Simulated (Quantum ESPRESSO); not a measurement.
A run of Quantum ESPRESSO 7.5 is set up as follows.

File pw.in:

```
&CONTROL
  calculation = 'vc-relax'
  prefix = 'pwscf'
  outdir = './tmp'
  pseudo_dir = './pseudo'
  tprnfor = .true.
  tstress = .true.
  disk_io = 'low'
  nstep = 40
  forc_conv_thr = 0.0004
  etot_conv_thr = 1d-05
/
&SYSTEM
  ibrav = 0
  nat = 3
  ntyp = 2
  ecutwfc = 45
  ecutrho = 360
  nbnd = 19
  occupations = 'smearing'
  smearing = 'fd'
  degauss = 0.00367493
  nspin = 2
  starting_magnetization(1) = 0.2143
  starting_magnetization(2) = 0
/
&ELECTRONS
  conv_thr = 6d-10
  electron_maxstep = 120
  mixing_beta = 0.3
/
&IONS
  ion_dynamics = 'bfgs'
/
&CELL
  cell_dynamics = 'bfgs'
  press = 0
  press_conv_thr = 0.3
/
ATOMIC_SPECIES
Cr    51.9961 cr_pbesol_v1.5.uspp.F.UPF
B     10.8100 b_pbesol_v1.4.uspp.F.UPF
CELL_PARAMETERS angstrom
   2.9700000000    0.0000000000    0.0000000000
  -1.4850000000    2.5720954492    0.0000000000
   0.0000000000    0.0000000000    3.0700000000
ATOMIC_POSITIONS angstrom
Cr     0.0000000000    0.0000000000    0.0000000000
B      1.4850000001    0.8573651496    1.5350000000
B     -0.0000000001    1.7147302996    1.5350000000
K_POINTS automatic
10 10 9 0 0 0
```

Potentials or basis: GBRV 1.5 PBEsol.

Run with:

```console
$ OMP_NUM_THREADS=1 mpirun -n 2 pw.x -nk 2 -in pw.in > pw.out
```

Task: Estimate the relaxed cell.

Result: a = 2.965 Å, b = 2.965 Å, c = 2.900 Å, α = 90.00°, β = 90.00°, γ = 120.00°.

Task: What does it give for the space group after relaxing (to 0.05 Å)?

Result: P6/mmm (No. 191).

Final structure:
```
Cr B
1.0
     2.96509    0.00000    0.00000
    -1.48255    2.56784    0.00000
     0.00000    0.00000    2.89967
Cr B
1 2
Direct
  0.00000 0.00000 0.00000
  0.66667 0.33333 0.50000
  0.33333 0.66667 0.50000
```

Caveat: a cell with one magnetic atom can't hold antiferromagnetic order, which such compounds often take.

The PBEsol cell relaxation behind this (3 atoms in its input) took 3.5 min of wall time on 2 MPI ranks of Intel Xeon Platinum 8375C (Ice Lake). The host was shared, so the time is rough.
